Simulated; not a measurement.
## PNO: do the settings matter for the field gradients?

Cell: a Materials Project structure (computed, not necessarily an observed phase).

Space group Cc (No. 9); a = 13.3579, b = 4.8216, c = 8.6407 Å, β = 127.70°.

| site | Wyckoff | site symmetry | x | y | z |
| --- | --- | --- | --- | --- | --- |
| P1 | 4a | 1 | 0.3326 | 0.2711 | 0.3330 |
| P2 | 4a | 1 | 0.6644 | 0.2542 | 0.1641 |
| P5 | 4a | 1 | 0.4992 | 0.5225 | 0.2484 |
| N7 | 4a | 1 | 0.7084 | 0.9458 | 0.2159 |
| N9 | 4a | 1 | 0.4298 | 0.2957 | 0.5603 |
| N10 | 4a | 1 | 0.5708 | 0.3122 | 0.9426 |
| O13 | 4a | 1 | 0.4046 | 0.2967 | 0.2357 |
| O14 | 4a | 1 | 0.5994 | 0.3137 | 0.2665 |
| O17 | 4a | 1 | 0.2908 | 0.9493 | 0.2836 |

One atom of each set is listed; the run and its k-mesh use a cell of 18 atoms with edges of 7.10, 7.10, 8.64 Å.

Reference run. Level of theory: DFT, PBE, plane waves and PAW, scalar-relativistic, 420 eV cutoff, Γ-centred 5×5×4 k-points, Fermi–Dirac smearing 0.02 eV.

**Question.** The input is changed as follows: `kpoints.mp_grid.grid`: [5, 5, 4] → [2, 2, 2]; `hamiltonian.pseudopotentials`: {kind: paw} → {kind: paw, source: dft}. What happens to V_zz (10²¹ V/m²) and η?

**Answer.** 

```
site  V_zz reference  η reference  V_zz changed  η changed
  P1           -6.44         0.59         -6.68       0.60
  P2           -7.67         0.61         -7.82       0.61
  P5           -7.28         0.20         -7.45       0.22
  N7            6.59         0.44          6.39       0.45
  N9            7.02         0.17          6.81       0.17
 N10            7.10         0.09          6.87       0.10
 O13           14.34         0.42         14.22       0.42
 O14           14.18         0.27         14.05       0.27
 O17           15.05         0.25         14.88       0.26
```

The largest change of V_zz is on P1, from -6.44 to -6.68. In per cent, |V_zz| changes by +2 to +4 on P, -3 on N, -1 on O (all sites that start above 0.5). The cutoff that the program takes moves with it, from 420 to 930 eV. The changed run reads another set of PAW files. SCF iterations: 8 and 11. In the changed run the k-mesh is coarser than the standard one, yet the gradients stay close to the reference.

Time and hardware: of two timed runs behind this (inputs of 18 atoms), the shorter took 30 s of wall time and the longer 69 s, on one thread of Arm Neoverse V2. Launch command: `dft run input.yaml --threads 1 --pin off --max-ram 2560MiB --backend cpu --events-out ev --progress --plain --runs-dir out`. The hosts were shared with other jobs. The program was a development build.
